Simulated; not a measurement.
**LaWN3: what a change of basis.ecutwfc, scf.max_iter does**

Computed with a plane-wave PAW code (scalar-relativistic, PAW set soft_2): PBEsol, no spin polarisation, 420 eV cutoff, k-mesh 9×9×9. These are the settings of the reference run.

Cell:

```cif
data_structure
_symmetry_space_group_name_H-M 'P 1'
_symmetry_Int_Tables_number 1
_cell_length_a 3.9930
_cell_length_b 3.9930
_cell_length_c 3.9930
_cell_angle_alpha 89.763
_cell_angle_beta 89.763
_cell_angle_gamma 89.763
_cell_volume 63.66
loop_
_atom_site_label
_atom_site_type_symbol
_atom_site_fract_x
_atom_site_fract_y
_atom_site_fract_z
_atom_site_occupancy
La1 La 0.04998 0.04998 0.04998 1
N1 N 0.08413 0.59417 0.59417 1
N2 N 0.59417 0.59417 0.08413 1
N3 N 0.59417 0.08413 0.59417 1
W1 W 0.55255 0.55255 0.55255 1
```

The reference run of this cell is solved again as a single point with these keys changed:

| key | reference run | changed run |
| --- | --- | --- |
| basis.ecutwfc | 420 | 520 ev |
| scf.max_iter | not typed | 60 |

**Question.** How far do the results move?

**Answer.** It is refused before the calculation starts. Message: Error: YAML parse error: error: line 13 column 12: unknown unit factor `ev` — a unit is read by its exact case: `eV` is a unit here, `ev` is not
  --> <input>:13:12
   |
11 |     - { symbol: W, position: [0.5525508269, 0.5525508269, 0.5525508269] }
12 | basis:
13 |   ecutwfc: "520 ev"
   |            ^ unknown unit factor `ev` — a unit is read by its exact case: `eV` is a unit here, `ev` is not
14
